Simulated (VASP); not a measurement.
## Mo2C: phonons with PBE

The system is Mo2C.

```xyz
12
Lattice="4.7476 0.0000 0.0000 0.0000 6.0599 0.0000 0.0000 0.0000 5.2232" Properties=species:S:1:pos:R:3 pbc="T T T"
Mo    1.1689    0.7420    0.4158
Mo    1.2049    2.2880    3.0274
Mo    3.5428    2.2880    4.8074
Mo    3.5787    0.7420    2.1958
Mo    3.5787    5.3180    4.8074
Mo    3.5428    3.7719    2.1958
Mo    1.2049    3.7719    0.4158
Mo    1.1689    5.3180    3.0274
C     0.0000    2.2850    1.3058
C     2.3738    0.7449    3.9174
C     0.0000    3.7749    3.9174
C     2.3738    5.3150    1.3058
```

- Program: VASP 6.6.1
- Task: phonons
- Functional: PBE
- Potentials or basis: VASP PAW PBE potentials, release 64 (Mo_sv, C)
- Cutoff: 600 eV
- k mesh: 10 × 8 × 8
- Occupations: methfessel-paxton, width 0.2 eV
- Spin: no spin polarisation
- By perturbation theory: no
- Further INCAR settings: ALGO = Fast; EDIFF = 1e-08; IBRION = 6; POTIM = 0.015; NSW = 1

| Item | Value |
| --- | --- |
| Highest phonon frequency at Γ, LO-TO splitting left out | 690 cm⁻¹ |

Phonon frequencies in cm⁻¹ (negative: imaginary):
```
              q point                                                                                                                                frequencies
(0.000, 0.000, 0.000)  0 0 0 136 138 141 155 163 163 168 176 178 179 187 190 191 196 196 204 213 233 245 249 311 595 596 604 605 613 635 640 651 656 662 667 690
```

Wall time 3 h on 4 MPI ranks on Intel(R) Xeon(R) Platinum 8488C (Sapphire Rapids), on a shared host, peak memory 4.5 GiB a rank.
